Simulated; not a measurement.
Debugging a calculation of ScAl

Intended: ScAl, PBEsol, plane waves and PAW. The input:

```yaml
crystal:
  lattice:
    - [3.37034897, 0.0, 0.0]
    - [0.0, 3.37034897, 0.0]
    - [0.0, 0.0, 3.37034897]
  atoms:
    - { symbol: Sc, position: [0.5, 0.5, 0.5] }
    - { symbol: Al, position: [0.0, 0.0, 0.0] }
basis:
  ecutwfc: 420
kpoints:
  mp_grid: { grid: [12, 12, 12] }
hamiltonian:
  xc: pbesol
scf:
  occupations: { method: gaussian, width: 0.1 }
  max_iter: 2
  convergence: { accept_max_iter: true }
  initial_density: { chi_scale: 0, normalization: atom }
output:
  forces: true
  stress: true
  eigenvalues: true
```

Command:

```bash
dft run input.yaml --threads 1 --pin off --max-ram 2560MiB --backend cpu --events-out ev --progress --plain --runs-dir out
```

The program printed (HF is the Harris–Foulkes energy, dr2 the density residual in eV):

```text
Warning: output.stress: scf.convergence.accept_max_iter lets an SCF close with its threshold on dr2 unmet. What such a close leaves in the stress no threshold then bounds, and a free energy that looks settled does not show it. To mend it, remove scf.convergence.accept_max_iter
Pseudopotential: Sc, paw, valence charge 11, recommended cutoff 420 eV (normal)
Pseudopotential: Al, paw, valence charge 3, recommended cutoff 420 eV (normal)
Crystal: 2 atoms, lattice volume = 38.285 Å³
Basis set: ecut = 420 eV, 739 PW (Γ), exchange–correlation on 48×48×48 points (8 copies of the dense FFT grid, shifted against one another)
Bands: 11, of which v1, the nominal top of the filled ones, is band 7 counted from 1 (6 counted from 0)
Symmetry: 48 space group operations
Space group: Pm-3m (ITA 221), of the structure as read, at distance tolerance 3.4e-5 Å
k-points: 84 of 1728
PAW frozen core: Sc, regenerated for the run's functional, and the local potential with it (the file was generated under x = pbe(κ = 0.804, μ = 0.2195), c = pbe(β = 0.0667))
PAW frozen core: Al, regenerated for the run's functional, and the local potential with it (the file was generated under x = pbe(κ = 0.804, μ = 0.2195), c = pbe(β = 0.0667))
Initial density: superposition of atomic densities
SCF iter   1: HF=-2636.962951 eV  Δρ=2.45e-2  dr2=2.92e-1
SCF iter   2: F=-2636.838610 eV  HF=-2636.881841 eV  Δρ=1.34e-2  dr2=8.10e-2
stopped at the declared iteration budget: scf.max_iter = 2 spent with dr2 = 8.1e-2 eV against the standard gate 1.0e-7 eV (scf.convergence.accept_max_iter; the run is reported unconverged — every observable carries the unconverged density's error)
SCF 1 stopped at its iteration budget after 2 iterations (unconverged): F = -2636.838610 eV  dr2 = 8.10e-2
SCF stopped at the declared iteration budget after 2 iterations (unconverged)
Free energy (F): -2636.838610 eV
E sigma→0 (E₀):  -2636.836763 eV
Entropy (-TS):   -0.003692 eV (-1.846 meV/atom)
Fermi energy:    9.576297 eV
--- Forces (eV/Å), atoms counted from 1 ---
  atom   1  Sc    -0.00000000    -0.00000000     0.00000000
  atom   2  Al     0.00000000     0.00000000    -0.00000000
--- Stress (GPa, compression-positive) ---
       -1.796225       0.000000       0.000000
       -0.000000      -1.796225       0.000000
        0.000000       0.000000      -1.796225
  P = ⅓ Tr σ = -1.7962 GPa (-17.962 kbar)
```

Question: What is wrong, and how is it cured?

Answer: The fault is an unconverged density accepted at the iteration limit. The numbers come from a density that isn't self-consistent. The cure is a higher limit and no acceptance.

The change to the input (which also takes the starting density of the reference run):

```diff
 scf:
-  max_iter: 2
-  convergence: { accept_max_iter: true }
-  initial_density: { chi_scale: 0, normalization: atom }
```

The mended run converges, with a pressure of -1.80 GPa, no gap.

The mended run took 4.8 s on 1 thread of Intel(R) Xeon(R) Processor @ 2.70GHz, with other jobs on the host, peak memory 0.35 GiB.